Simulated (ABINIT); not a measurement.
# AlAs (F-43m) in ABINIT: settings compared

One crystal, AlAs, is run at these levels: PW91, LDA-VWN, WC; tasks: equation of state, band structure.

All numbers are computed with ABINIT 10.8.3 (patched build); they aren't measurements. Logs are shortened: lines on timing, memory, paths and dates and some standing lists are left out, and cuts for length are marked. The log counts tension as positive stress, the text compression.

## (1) The structure

It takes space group F-43m (No. 216, cubic). The conventional cell has a = 5.661 Å, b = 5.661 Å, c = 5.661 Å, α = 90.00°, β = 90.00°, γ = 90.00°. As (site symmetry -43m) is surrounded by 4 Al at 2.45 Å. Al (site symmetry -43m) is surrounded by 4 As at 2.45 Å.

## (2) Equation of state, PW91

run.abi

```
ndtset 7
getwfk -1
scalecart1 3*0.9795861087
scalecart2 3*0.9864848297
scalecart3 3*0.9932883884
scalecart4 3*1.0000000000
scalecart5 3*1.0066227096
scalecart6 3*1.0131594038
scalecart7 3*1.0196128224

pp_dirpath "./"
pseudos "As.GGA_PBE-JTH_sp.xml, Al.GGA_PBE-JTH.xml"

acell 4.0027900669 4.0027900669 4.0027900669 Angstrom
rprim
     0.0000000000     0.7071067812     0.7071067812
     0.7071067812     0.0000000000     0.7071067812
     0.7071067812     0.7071067812     0.0000000000
ntypat 2
znucl 33 13
natom 2
typat 1 2
xred
     0.7500000000     0.7500000000     0.7500000000
     0.0000000000     0.0000000000     0.0000000000

ecut 20.0
pawecutdg 40.0

kptopt 1
ngkpt 8 8 8
nshiftk 1
shiftk 0.0 0.0 0.0

ixc -109134

nband 8
occopt 3
tsmear 0.05 eV

nstep 100
tolvrs 1.0e-9

iomode 3
prtwf 1
prtden 0
prteig 0
prtebands 0
enunit 1
```

Potentials or basis: JTH PAW PBE v2.0 sp.

Run with:

```sh
$ abinit run.abi > log 2>&1
```

run.abo:

```text
.Version 10.8.3 of ABINIT
 DATASET    1 : space group F-4 3 m (#216); Bravais cF (face-center cubic)
================================================================================
 Values of the parameters that define the memory need for DATASET  1.
     intxc =       0    ionmov =       0      iscf =      17    lmnmax =       8
     lnmax =       4     mgfft =      30  mpssoang =       2    mqgrid =    3001
     natom =       2  nloc_mem =       2    nspden =       1   nspinor =       1
    nsppol =       1      nsym =      24    n1xccc =       1    ntypat =       2
    occopt =       3   xclevel =       2
       mpw =        1249          nfft =       27000          nkpt =          29
 PAW method is used; the additional fine FFT grid is defined by:
   mgfftf=        45    nfftf =     91125
================================================================================
================================================================================
[... 71 lines left out ...]
 DATASET    7 : space group F-4 3 m (#216); Bravais cF (face-center cubic)
================================================================================
 Values of the parameters that define the memory need for DATASET  7.
     intxc =       0    ionmov =       0      iscf =      17    lmnmax =       8
     lnmax =       4     mgfft =      32  mpssoang =       2    mqgrid =    3001
     natom =       2  nloc_mem =       2    nspden =       1   nspinor =       1
    nsppol =       1      nsym =      24    n1xccc =       1    ntypat =       2
    occopt =       3   xclevel =       2
       mpw =        1397          nfft =       32768          nkpt =          29
 PAW method is used; the additional fine FFT grid is defined by:
   mgfftf=        45    nfftf =     91125
================================================================================
================================================================================

--------------------------------------------------------------------------------
------------- Echo of variables that govern the present computation ------------
--------------------------------------------------------------------------------
 -outvars: echo values of preprocessed input variables --------
            acell      7.5641769659E+00  7.5641769659E+00  7.5641769659E+00 Bohr
              amu      7.49215900E+01  2.69815390E+01
             ecut      2.00000000E+01 Hartree
           enunit           1
           getwfk          -1
              ixc     -109134
           jdtset        1    2    3    4    5    6    7
         kptrlatt        8    0    0      0    8    0      0    0    8
          kptrlen1     5.92781014E+01
          kptrlen2     5.96955666E+01
          kptrlen3     6.01072732E+01
          kptrlen4     6.05134157E+01
          kptrlen5     6.09141785E+01
          kptrlen6     6.13097362E+01
          kptrlen7     6.17002546E+01
            natom           2
            nband           8
           ndtset           7
            ngfft1         30      30      30
            ngfft2         32      32      32
            ngfft3         32      32      32
            ngfft4         32      32      32
            ngfft5         32      32      32
            ngfft6         32      32      32
            ngfft7         32      32      32
          ngfftdg          45      45      45
             nkpt          29
            nstep         100
             nsym          24
           ntypat           2
           occopt           3
        pawecutdg      4.00000000E+01 Hartree
         pawxcdev           0
           prtden           0
        prtebands           0
           prteig           0
            rprim1     0.0000000000E+00  6.9267198023E-01  6.9267198023E-01
                       6.9267198023E-01  0.0000000000E+00  6.9267198023E-01
                       6.9267198023E-01  6.9267198023E-01  0.0000000000E+00
            rprim2     0.0000000000E+00  6.9755011263E-01  6.9755011263E-01
                       6.9755011263E-01  0.0000000000E+00  6.9755011263E-01
                       6.9755011263E-01  6.9755011263E-01  0.0000000000E+00
            rprim3     0.0000000000E+00  7.0236095512E-01  7.0236095512E-01
                       7.0236095512E-01  0.0000000000E+00  7.0236095512E-01
                       7.0236095512E-01  7.0236095512E-01  0.0000000000E+00
            rprim4     0.0000000000E+00  7.0710678120E-01  7.0710678120E-01
                       7.0710678120E-01  0.0000000000E+00  7.0710678120E-01
                       7.0710678120E-01  7.0710678120E-01  0.0000000000E+00
            rprim5     0.0000000000E+00  7.1178974407E-01  7.1178974407E-01
                       7.1178974407E-01  0.0000000000E+00  7.1178974407E-01
                       7.1178974407E-01  7.1178974407E-01  0.0000000000E+00
            rprim6     0.0000000000E+00  7.1641188486E-01  7.1641188486E-01
                       7.1641188486E-01  0.0000000000E+00  7.1641188486E-01
                       7.1641188486E-01  7.1641188486E-01  0.0000000000E+00
            rprim7     0.0000000000E+00  7.2097514092E-01  7.2097514092E-01
                       7.2097514092E-01  0.0000000000E+00  7.2097514092E-01
                       7.2097514092E-01  7.2097514092E-01  0.0000000000E+00
          spgroup         216
           tolvrs      1.00000000E-09
           tsmear      1.83746611E-03 Hartree
            typat      1  2
           useylm           1
           xangst1     4.1589307831E+00  4.1589307831E+00  4.1589307831E+00
                       0.0000000000E+00  0.0000000000E+00  0.0000000000E+00
           xangst2     4.1882199930E+00  4.1882199930E+00  4.1882199930E+00
                       0.0000000000E+00  0.0000000000E+00  0.0000000000E+00
           xangst3     4.2171051818E+00  4.2171051818E+00  4.2171051818E+00
                       0.0000000000E+00  0.0000000000E+00  0.0000000000E+00
           xangst4     4.2456000000E+00  4.2456000000E+00  4.2456000000E+00
                       0.0000000000E+00  0.0000000000E+00  0.0000000000E+00
           xangst5     4.2737173759E+00  4.2737173759E+00  4.2737173759E+00
                       0.0000000000E+00  0.0000000000E+00  0.0000000000E+00
           xangst6     4.3014695648E+00  4.3014695648E+00  4.3014695648E+00
                       0.0000000000E+00  0.0000000000E+00  0.0000000000E+00
           xangst7     4.3288681988E+00  4.3288681988E+00  4.3288681988E+00
                       0.0000000000E+00  0.0000000000E+00  0.0000000000E+00
            xcart1     7.8592401567E+00  7.8592401567E+00  7.8592401567E+00
                       0.0000000000E+00  0.0000000000E+00  0.0000000000E+00
            xcart2     7.9145887418E+00  7.9145887418E+00  7.9145887418E+00
                       0.0000000000E+00  0.0000000000E+00  0.0000000000E+00
            xcart3     7.9691738378E+00  7.9691738378E+00  7.9691738378E+00
                       0.0000000000E+00  0.0000000000E+00  0.0000000000E+00
            xcart4     8.0230212402E+00  8.0230212402E+00  8.0230212402E+00
                       0.0000000000E+00  0.0000000000E+00  0.0000000000E+00
            xcart5     8.0761553800E+00  8.0761553800E+00  8.0761553800E+00
                       0.0000000000E+00  0.0000000000E+00  0.0000000000E+00
            xcart6     8.1285994164E+00  8.1285994164E+00  8.1285994164E+00
                       0.0000000000E+00  0.0000000000E+00  0.0000000000E+00
            xcart7     8.1803753309E+00  8.1803753309E+00  8.1803753309E+00
                       0.0000000000E+00  0.0000000000E+00  0.0000000000E+00
             xred      7.5000000000E-01  7.5000000000E-01  7.5000000000E-01
                       0.0000000000E+00  0.0000000000E+00  0.0000000000E+00
            znucl       33.00000   13.00000

================================================================================

 chkinp: Checking input parameters for consistency, jdtset=   1.

 chkinp: Checking input parameters for consistency, jdtset=   2.
[... 36 lines left out ...]
 getcut: wavevector=  0.0000  0.0000  0.0000  ngfft=  45  45  45
         ecut(hartree)=     40.000   => boxcut(ratio)=   2.08571

--- Pseudopotential description ------------------------------------------------
- pspini: atom type   1  psp file is ./As.GGA_PBE-JTH_sp.xml
 Pseudopotential format is: paw10
 basis_size (lnmax)=  4 (lmn_size=  8), orbitals=   0   0   1   1
 Spheres core radius: rc_sph= 2.10391912
 Shapefunction is BESSEL type: shapef(r,l)=aa(1,l)*jl(q(1,l)*r)+aa(2,l)*jl(q(2,l)*r)
 Radius for shape functions =  1.80731519
 Compensation charge density is not taken into account in XC energy/potential

- pspini: atom type   2  psp file is ./Al.GGA_PBE-JTH.xml
 Pseudopotential format is: paw10
 basis_size (lnmax)=  4 (lmn_size=  8), orbitals=   0   0   1   1
 Spheres core radius: rc_sph= 1.90363307
 Shapefunction is SIN type: shapef(r)=[sin(pi*r/rshp)/(pi*r/rshp)]**2
 Radius for shape functions =  1.60786206
 Compensation charge density is not taken into account in XC energy/potential

   2.64694247E+02                                ecore*ucvol(ha*bohr**3)
--------------------------------------------------------------------------------

[... 1182 lines left out ...]
-Cartesian components of stress tensor (GPa)         [Pressure= -1.5544E+00 GPa]
- sigma(1 1)=  1.55438146E+00  sigma(3 2)=  0.00000000E+00
- sigma(2 2)=  1.55438146E+00  sigma(3 1)=  0.00000000E+00
- sigma(3 3)=  1.55438146E+00  sigma(2 1)=  0.00000000E+00

== END DATASET(S) ==============================================================
================================================================================

 -outvars: echo values of variables after computation  --------
            acell      7.5641769659E+00  7.5641769659E+00  7.5641769659E+00 Bohr
           etotal1    -8.5876969170E+00
           etotal2    -8.5891626645E+00
           etotal3    -8.5902241257E+00
           etotal4    -8.5909227138E+00
           etotal5    -8.5912941410E+00
           etotal6    -8.5913679106E+00
           etotal7    -8.5911747376E+00
            fcart1     1.2044842343E-30 -4.0149474478E-31 -4.0149474478E-31
                      -1.2044842343E-30  4.0149474478E-31  4.0149474478E-31
            fcart2    -0.0000000000E+00 -0.0000000000E+00 -0.0000000000E+00
                      -0.0000000000E+00 -0.0000000000E+00 -0.0000000000E+00
            fcart3    -3.1676494303E-30 -3.1676494303E-30  9.5029482908E-30
                       3.1676494303E-30  3.1676494303E-30 -9.5029482908E-30
            fcart4    -0.0000000000E+00 -0.0000000000E+00 -0.0000000000E+00
                      -0.0000000000E+00 -0.0000000000E+00 -0.0000000000E+00
            fcart5    -9.7677777123E-32 -9.7677777123E-32  2.9303333137E-31
                       9.7677777123E-32  9.7677777123E-32 -2.9303333137E-31
[... 38 lines left out ...]
                       0.0000000000E+00  0.0000000000E+00  0.0000000000E+00
           xangst1     4.1589307831E+00  4.1589307831E+00  4.1589307831E+00
                       0.0000000000E+00  0.0000000000E+00  0.0000000000E+00
           xangst2     4.1882199930E+00  4.1882199930E+00  4.1882199930E+00
                       0.0000000000E+00  0.0000000000E+00  0.0000000000E+00
           xangst3     4.2171051818E+00  4.2171051818E+00  4.2171051818E+00
                       0.0000000000E+00  0.0000000000E+00  0.0000000000E+00
           xangst4     4.2456000000E+00  4.2456000000E+00  4.2456000000E+00
                       0.0000000000E+00  0.0000000000E+00  0.0000000000E+00
           xangst5     4.2737173759E+00  4.2737173759E+00  4.2737173759E+00
                       0.0000000000E+00  0.0000000000E+00  0.0000000000E+00
           xangst6     4.3014695648E+00  4.3014695648E+00  4.3014695648E+00
                       0.0000000000E+00  0.0000000000E+00  0.0000000000E+00
           xangst7     4.3288681988E+00  4.3288681988E+00  4.3288681988E+00
                       0.0000000000E+00  0.0000000000E+00  0.0000000000E+00
             xred      7.5000000000E-01  7.5000000000E-01  7.5000000000E-01
                       0.0000000000E+00  0.0000000000E+00  0.0000000000E+00
 Calculation completed.
```

Wall time 71 s (1 thread of Arm Neoverse V1, shared host); peak memory 0.13 GiB.

What came out:

- Equilibrium volume: 23.47 Å³/atom
- Bulk modulus: 68 GPa
- Pressure derivative of the bulk modulus: 4.2

Energy against volume, from the lowest point:
```
volume (Å³/atom)  energy (meV/atom)
          21.314              49.95
          21.768              30.00
          22.221              15.56
          22.675               6.06
          23.128               1.00
          23.582               0.00
          24.035               2.63
```

Caveat: pressures at fixed basis lie under the slope of the energies; the PAW data sets were made with another functional, which shifts forces and pressure a little; this set keeps more shells in the core, which shifts pressures and gaps. Zero-point motion and thermal expansion aren't in these numbers.

(Continued in part 2 of 2.)
